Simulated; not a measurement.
# CuCl2 (P4/mmm): a series of runs

One crystal, CuCl2, is run at these levels: LDA; tasks: single point, equation of state.

Program: an electronic-structure code. These are calculated values, not measurements. Logs are shortened: lines on timing, memory, paths and dates and some standing lists are left out, and cuts for length are marked.

### Step 1. The crystal as given

Symmetry: P4/mmm, No. 123, tetragonal system. The conventional cell has a = 4.521 Å, b = 4.521 Å, c = 4.318 Å, α = 90.00°, β = 90.00°, γ = 90.00°. Around Cu (site symmetry 4/mmm) lie 4 Cl at 2.26 Å. Cl (site symmetry mmm) has 2 Cu at 2.26 Å as nearest neighbours.

Measurements of this composition are mostly on another form, of space group No. 12.

### Step 2. Single point, LDA, 27.65 Å³/atom (volume scaled by 0.94)

input.yaml reads:

```yaml
crystal:
  lattice:
    - [4.4283639832, 0.0, 0.0]
    - [0.0, 4.4283639832, 0.0]
    - [0.0, 0.0, 4.2295706966]
  atoms:
    - { symbol: Cu, position: [0.0, 0.0, 0.0] }
    - { symbol: Cl, position: [0.0, 0.5, 0.0] }
    - { symbol: Cl, position: [0.5, 0.0, 0.0] }
kpoints:
  mp_grid: { grid: [6, 6, 6] }
scf:
  occupations: { method: fermi_dirac, width: 0.05 }
hamiltonian:
  xc: lda
  pseudopotentials: { kind: all_electron, lapw: { basis_error: 0.002 } }
output:
  forces: true
  stress: true
  eigenvalues: true
```

Potentials or basis: all-electron LAPW, scalar-relativistic.

On the command line:

```sh
> dft run input.yaml --threads 2 --pin off --max-ram 6144MiB --backend cpu --events-out ev --progress --plain --runs-dir out
```

Log:

```text
Warning: RAYON_NUM_THREADS=2 ignored (pool sized by the plan → 2); use --threads N
LAPW: plane waves up to 8.842 Å⁻¹, error target 2.0e-3 eV per atom; small_component_spin mean_spin; Cl in spheres of 0.983 Å, 15 of its electrons in bands, Dirac shells []; Cu in spheres of 1.231 Å, 19 of its electrons in bands, Dirac shells [] (how accurate: hamiltonian.pseudopotentials.lapw.basis_error, Limitations)
Engine: dft, x86_64-unknown-linux-gnu
Pseudopotentials: kind: all_electron
Pseudopotential: Cu, LAPW, valence charge 19, lapw/all_electron/scalar/gaussian/Cu, Koelling and Harmon's equation, gaussian nucleus
Pseudopotential: Cl, LAPW, valence charge 15, lapw/all_electron/scalar/gaussian/Cl, Koelling and Harmon's equation, gaussian nucleus
Functional definition: SPW92
  exchange = slater_x
  correlation = pw_c
Crystal: 3 atoms, lattice volume = 82.944 Å³
Basis set: ecut = 297.8712811724094 eV, 971 PW (Γ), exchange–correlation at level 2
Bands: 30, of which v1, the nominal top of the filled ones, is band 25 counted from 1 (24 counted from 0)
Symmetry: 16 space group operations
Space group: P4/mmm (ITA 123), of the structure as read, at distance tolerance 4.4e-5 Å
k-points: 40 of 216
Non-local potential: Cu, projectors of the file, none
Non-local potential: Cl, projectors of the file, none
Initial density: superposition of atomic densities (chi_scale 0.1, normalization cell, long waves kept (reshape's long-wave potential 0.03 eV rms))
Initial wavefunctions: plane waves of lowest kinetic energy (no species holds an atomic orbital)
Functional: x = slater, c = lda
iter 1 solved again at ethr=7.48e-3 eV; its pass at ethr=1.00e-1 eV (dr2=3.67e0 eV) is discarded
SCF iter   1: F=—  HF=-70013.222589 eV  |F-HF|=—  |Δ(HF+E_count)|=         —  Δρ=4.73e-2  dr2=3.67e0  ethr=7.48e-3  ⟨swp⟩=2.0  Hψ=7961  notcnv=0
preconditioner: auto → LDOS  [insulator: Δε(μ)=0.255 eV  Ē_g=10.854 eV  σ=0.050 eV  W_gap=0.51  n_scr=26 (ndim 8)  ℏωp=20.4 eV  f_vac=0.359  D(μ)=2.21/eV (n_scr^D=18)  ε∞_Penn≈4.5  β→1.0]
SCF iter   2: F=—  HF=-70011.420745 eV  |F-HF|=—  |Δ(HF+E_count)|=    1.80e0  Δρ=2.34e-2  dr2=7.55e-1  ethr=7.48e-3  ⟨swp⟩=2.3  Hψ=3414  notcnv=0
SCF iter   3: F=—  HF=-70011.172382 eV  |F-HF|=—  |Δ(HF+E_count)|=   2.48e-1  Δρ=1.44e-2  dr2=2.55e-1  ethr=1.54e-3  ⟨swp⟩=2.9  Hψ=3463  notcnv=0
SCF iter   4: F=—  HF=-70010.933521 eV  |F-HF|=—  |Δ(HF+E_count)|=   2.39e-1  Δρ=8.41e-3  dr2=9.37e-2  ethr=5.20e-4  ⟨swp⟩=2.8  Hψ=3421  notcnv=0
SCF iter   5: F=—  HF=-70010.916827 eV  |F-HF|=—  |Δ(HF+E_count)|=         —  Δρ=4.53e-3  dr2=2.09e-2  ethr=1.91e-4  ⟨swp⟩=3.0  Hψ=3476  notcnv=0
the basis was enlarged: its passes take 794.2 KiB over the memory plan, 2 of 2 planned eigensolver slots
SCF iter   6: F=—  HF=-70010.911637 eV  |F-HF|=—  |Δ(HF+E_count)|=   5.19e-3  Δρ=2.08e-3  dr2=5.15e-3  ethr=4.27e-5  ⟨swp⟩=2.0  Hψ=3188  notcnv=0
iter 7 solved again at ethr=2.13e-8 eV; its pass at ethr=1.05e-5 eV (dr2=1.04e-5 eV) is discarded
SCF iter   7: F=—  HF=-70010.910206 eV  |F-HF|=—  |Δ(HF+E_count)|=   1.43e-3  Δρ=1.42e-4  dr2=1.02e-5  ethr=2.13e-8  ⟨swp⟩=3.0  Hψ=5750  notcnv=0
SCF iter   8: F=—  HF=-70010.910201 eV  |F-HF|=—  |Δ(HF+E_count)|=   4.65e-6  Δρ=1.91e-5  dr2=2.21e-7  ethr=2.08e-8  ⟨swp⟩=3.0  Hψ=3287  notcnv=0
SCF iter   9: F=-70010.910201 eV  HF=-70010.910201 eV  |F-HF|=6.11e-8  |Δ(HF+E_count)|=   6.39e-8  Δρ=6.86e-6  dr2=3.64e-8  ethr=4.50e-10  ⟨swp⟩=2.0  Hψ=3189  notcnv=0
SCF 1 converged in 9 iterations: F = -70010.910201 eV  dr2 = 3.64e-8
the search or the solves at the SCF's close seem to have found levels that the self-consistency loop had missed (the run counts 1). By its estimate they hold under 1e-12 electrons; where the run keeps them, the occupations were computed again with them
SCF converged after 9 iterations
Free energy (F): -70010.910201 eV
Harris-Foulkes:  -70010.910201 eV  (|F-HF|=6.11e-8)
Internal energy: -70010.882397 eV  (E = F + TS)
E sigma→0 (E₀):  -70010.896299 eV
Entropy (-TS):   -0.027804 eV (-9.268 meV/atom)
Fermi energy:    1.738739 eV
--- Per-component energies (eV) ---
  E_band       = -3841.390397
  E_kinetic    = 70873.186514
  E_xc         = -3229.763616
  E_electrostatic = -137654.305295  (all electrons and nuclei)
  E_smearing   = -0.027804  (= −TS)
  E_closure    = 0.000000  (closes the sum)
  E_atoms      = -70000.997380  (free atoms, spherical and without spin; not in F)
  Σ components = -70010.910201   (vs F -70010.910201, Δ=0.00e0)
  Basis errors (estimates in eV, not in F): energy 1.1e-3 per atom: plane waves 9.3e-4 (5.9e-4 summed), levels above the bands 2.1e-83, relativity 4.5e-9, radial functions 1.4e-4, core shells 6.1e-10; eigenvalues (radial functions only) 6.6e-6; not estimated: angular momenta, meshes, grids; target (lapw.basis_error) 2.0e-3; muffin-tin radii Cl 0.983 Å, Cu 1.231 Å
--- Forces (eV/Å), atoms counted from 1 ---
  atom   1  Cu     0.00000000    -0.00000000     0.00000000
  atom   2  Cl     0.00000000     0.00000000     0.00000000
  atom   3  Cl    -0.00000000    -0.00000000     0.00000000
  max |Σ_I F_I| component: 3.45e-31 eV/Å
--- Stress (GPa, compression-positive) ---
       -1.522538       0.000000       0.000000
        0.000000      -1.522538       0.000000
        0.000000       0.000000      -0.578257
  P = ⅓ Tr σ = -1.2078 GPa (-12.078 kbar)
--- Band table (eV; the first three rows and the last of 40) ---
  k-point 0: bands = ["-242.4612", "-242.4612", "-182.4847", "-182.4847", "-182.2876", "-182.2876", "-182.2722", "-182.2722", "-109.3372", "-67.3374", "-67.3374", "-66.8375", "-13.1841", "-11.8670", "-2.4738", "-2.4738", "-0.6228", "-0.4954", "-0.2623", "-0.1784", "-0.1784", "-0.0694", "0.8336", "0.9555", "0.9555", "4.3217", "7.5967", "10.8032", "11.8094", "12.2662"]
  k-point 1: bands = ["-242.4612", "-242.4612", "-182.4847", "-182.4847", "-182.2876", "-182.2876", "-182.2722", "-182.2722", "-109.3372", "-67.3374", "-67.3374", "-66.8375", "-13.1713", "-11.8595", "-2.4571", "-2.4571", "-0.7508", "-0.6218", "-0.2613", "-0.1872", "-0.1872", "-0.0008", "0.7339", "0.9642", "0.9642", "4.5307", "7.9250", "10.5562", "11.8647", "12.1555"]
  k-point 2: bands = ["-242.4612", "-242.4612", "-182.4847", "-182.4847", "-182.2876", "-182.2876", "-182.2722", "-182.2722", "-109.3372", "-67.3374", "-67.3374", "-66.8375", "-13.1456", "-11.8443", "-2.4230", "-2.4230", "-1.1470", "-0.6199", "-0.2587", "-0.2053", "-0.2053", "0.0652", "0.5431", "0.9819", "0.9819", "4.9646", "8.4110", "10.1344", "11.2045", "11.2045"]
  k-point 39: bands = ["-242.4612", "-242.4612", "-182.4847", "-182.4847", "-182.2876", "-182.2876", "-182.2722", "-182.2722", "-109.3372", "-67.3374", "-67.3374", "-66.8375", "-12.2829", "-12.2829", "-4.7312", "-3.0114", "-2.5333", "-1.2726", "-1.2726", "0.3546", "0.7035", "1.1301", "1.1301", "1.9746", "3.7316", "5.5170", "8.8674", "10.4310", "10.4310", "12.1228"]
```

Run time: 28 s. Hardware: 2 threads of Intel Xeon at 2.50GHz (Skylake/Cascade Lake), shared host; peak memory 0.45 GiB.

Results:

* Free energy: -70010.9102 eV
* Pressure: -1.2 GPa
* Band gap on the k mesh: none (metal or under the smearing width)

Caveat: an odd number of electrons without spin polarisation forces a metal; a magnetic or distorted state may lie lower; the run has no spin polarisation; semilocal functionals often make such compounds metallic where correlation or magnetic order opens a gap, which also shifts bond lengths.

### Step 3. Single point, LDA, 28.24 Å³/atom (volume scaled by 0.96)

input.yaml, as its differences from that of step 2:

```diff
@@ -2,5 +2,5 @@
   lattice:
-    - [4.4283639832, 0.0, 0.0]
-    - [0.0, 4.4283639832, 0.0]
-    - [0.0, 0.0, 4.2295706966]
+    - [4.4595506726, 0.0, 0.0]
+    - [0.0, 4.4595506726, 0.0]
+    - [0.0, 0.0, 4.2593573872]
   atoms:
```

Potentials or basis: all-electron LAPW, scalar-relativistic.

On the command line:

```sh
> dft run input.yaml --threads 2 --pin off --max-ram 6144MiB --backend cpu --events-out ev --progress --plain --runs-dir out
```

It took 28 s on 2 threads of Intel Xeon at 2.50GHz (Skylake/Cascade Lake), shared host; peak memory 0.45 GiB.

The run converged. Its results:

| Item | Value |
| --- | --- |
| Free energy | -70010.8925 eV |
| Pressure | -2.0 GPa |
| Band gap on the k mesh | none (metal or under the smearing width) |

Caveat: an odd number of electrons without spin polarisation forces a metal; a magnetic or distorted state may lie lower; the run has no spin polarisation; semilocal functionals often make such compounds metallic where correlation or magnetic order opens a gap, which also shifts bond lengths.

### Step 4. Single point, LDA, 28.82 Å³/atom (volume scaled by 0.98)

input.yaml, as its differences from that of step 3:

```diff
@@ -2,5 +2,5 @@
   lattice:
-    - [4.4595506726, 0.0, 0.0]
-    - [0.0, 4.4595506726, 0.0]
-    - [0.0, 0.0, 4.2593573872]
+    - [4.4903071663, 0.0, 0.0]
+    - [0.0, 4.4903071663, 0.0]
+    - [0.0, 0.0, 4.288733194]
   atoms:
```

On the command line:

```sh
> dft run input.yaml --threads 2 --pin off --max-ram 6144MiB --backend cpu --events-out ev --progress --plain --runs-dir out
```

Run time: 30 s. Hardware: 2 threads of Intel Xeon at 2.50GHz (Skylake/Cascade Lake), shared host; peak memory 0.44 GiB.

Results (log left out):

```yaml
Free_energy: -70010.8665 eV
Pressure: -2.7 GPa
Band_gap_on_the_k_mesh: none (metal or under the smearing width)
```

Caveat: an odd number of electrons without spin polarisation forces a metal; a magnetic or distorted state may lie lower; the run has no spin polarisation; semilocal functionals often make such compounds metallic where correlation or magnetic order opens a gap, which also shifts bond lengths.

### Step 5. Single point, LDA, 29.41 Å³/atom

input.yaml, as its differences from that of step 4:

```diff
@@ -2,5 +2,5 @@
   lattice:
-    - [4.4903071663, 0.0, 0.0]
-    - [0.0, 4.4903071663, 0.0]
-    - [0.0, 0.0, 4.288733194]
+    - [4.520648, 0.0, 0.0]
+    - [0.0, 4.520648, 0.0]
+    - [0.0, 0.0, 4.317712]
   atoms:
```

On the command line:

```sh
> dft run input.yaml --threads 2 --pin off --max-ram 6144MiB --backend cpu --events-out ev --progress --plain --runs-dir out
```

Run time: 28 s. Hardware: 2 threads of Intel Xeon at 2.50GHz (Skylake/Cascade Lake), shared host; peak memory 0.45 GiB.

Results (log left out):

- Free energy: -70010.8332 eV
- Pressure: -3.3 GPa
- Band gap on the k mesh: none (metal or under the smearing width)

Caveat: an odd number of electrons without spin polarisation forces a metal; a magnetic or distorted state may lie lower; the run has no spin polarisation; semilocal functionals often make such compounds metallic where correlation or magnetic order opens a gap, which also shifts bond lengths.

### Step 6. Single point, LDA, 30.00 Å³/atom (volume scaled by 1.02)

input.yaml, as its differences from that of step 5:

```diff
@@ -2,5 +2,5 @@
   lattice:
-    - [4.520648, 0.0, 0.0]
-    - [0.0, 4.520648, 0.0]
-    - [0.0, 0.0, 4.317712]
+    - [4.5505869387, 0.0, 0.0]
+    - [0.0, 4.5505869387, 0.0]
+    - [0.0, 0.0, 4.3463069525]
   atoms:
```

Potentials or basis: all-electron LAPW, scalar-relativistic.

On the command line:

```sh
> dft run input.yaml --threads 2 --pin off --max-ram 6144MiB --backend cpu --events-out ev --progress --plain --runs-dir out
```

It took 29 s on 2 threads of Intel Xeon at 2.50GHz (Skylake/Cascade Lake), shared host; peak memory 0.45 GiB.

Results (log left out):

| Quantity | Value |
| --- | --- |
| Free energy | -70010.7936 eV |
| Pressure | -3.9 GPa |
| Band gap on the k mesh | none (metal or under the smearing width) |

Caveat: an odd number of electrons without spin polarisation forces a metal; a magnetic or distorted state may lie lower; the run has no spin polarisation; semilocal functionals often make such compounds metallic where correlation or magnetic order opens a gap, which also shifts bond lengths.

### Step 7. Single point, LDA, 30.59 Å³/atom (volume scaled by 1.04)

input.yaml, as its differences from that of step 6:

```diff
@@ -2,5 +2,5 @@
   lattice:
-    - [4.5505869387, 0.0, 0.0]
-    - [0.0, 4.5505869387, 0.0]
-    - [0.0, 0.0, 4.3463069525]
+    - [4.5801370326, 0.0, 0.0]
+    - [0.0, 4.5801370326, 0.0]
+    - [0.0, 0.0, 4.3745305158]
   atoms:
```

On the command line:

```sh
> dft run input.yaml --threads 2 --pin off --max-ram 6144MiB --backend cpu --events-out ev --progress --plain --runs-dir out
```

Wall time 28 s (2 threads of Intel Xeon at 2.50GHz (Skylake/Cascade Lake), shared host); peak memory 0.45 GiB.

Results (log left out):

```yaml
Free_energy: -70010.7485 eV
Pressure: -4.3 GPa
Band_gap_on_the_k_mesh: none (metal or under the smearing width)
```

Caveat: an odd number of electrons without spin polarisation forces a metal; a magnetic or distorted state may lie lower; the run has no spin polarisation; semilocal functionals often make such compounds metallic where correlation or magnetic order opens a gap, which also shifts bond lengths.

### Step 8. Single point, LDA, 31.18 Å³/atom (volume scaled by 1.06)

input.yaml, as its differences from that of step 7:

```diff
@@ -2,5 +2,5 @@
   lattice:
-    - [4.5801370326, 0.0, 0.0]
-    - [0.0, 4.5801370326, 0.0]
-    - [0.0, 0.0, 4.3745305158]
+    - [4.6093106665, 0.0, 0.0]
+    - [0.0, 4.6093106665, 0.0]
+    - [0.0, 0.0, 4.4023945187]
   atoms:
```

On the command line:

```sh
> dft run input.yaml --threads 2 --pin off --max-ram 6144MiB --backend cpu --events-out ev --progress --plain --runs-dir out
```

Wall time 25 s (2 threads of Intel Xeon at 2.50GHz (Skylake/Cascade Lake), shared host); peak memory 0.45 GiB.

The run converged. Its results:

```yaml
Free_energy: -70010.6985 eV
Pressure: -4.7 GPa
Band_gap_on_the_k_mesh: none (metal or under the smearing width)
```

Caveat: an odd number of electrons without spin polarisation forces a metal; a magnetic or distorted state may lie lower; the run has no spin polarisation; semilocal functionals often make such compounds metallic where correlation or magnetic order opens a gap, which also shifts bond lengths.

### Step 9. Equation of state, LDA

Potentials or basis: all-electron LAPW, scalar-relativistic.

No new run: the results of the series are fitted here.

What came out:

```yaml
Equilibrium_volume: "26.90 Å³/atom (rough: see the caveat)"
Bulk_modulus_at_fixed_shape_and_positions: 47 GPa (rough)
```

Energy against volume, from the lowest point:
```
volume (Å³/atom)  energy (meV/atom)
          27.648               0.00
          28.236               5.90
          28.824              14.57
          29.413              25.67
          30.001              38.87
          30.589              53.91
          31.177              70.57
```

Caveat: the minimum lies near or beyond the end of the volumes run; the cell was scaled at fixed shape and fractional positions, which overstates the stiffness of a crystal with free parameters, most of all of layers and chains; the run has no spin polarisation.
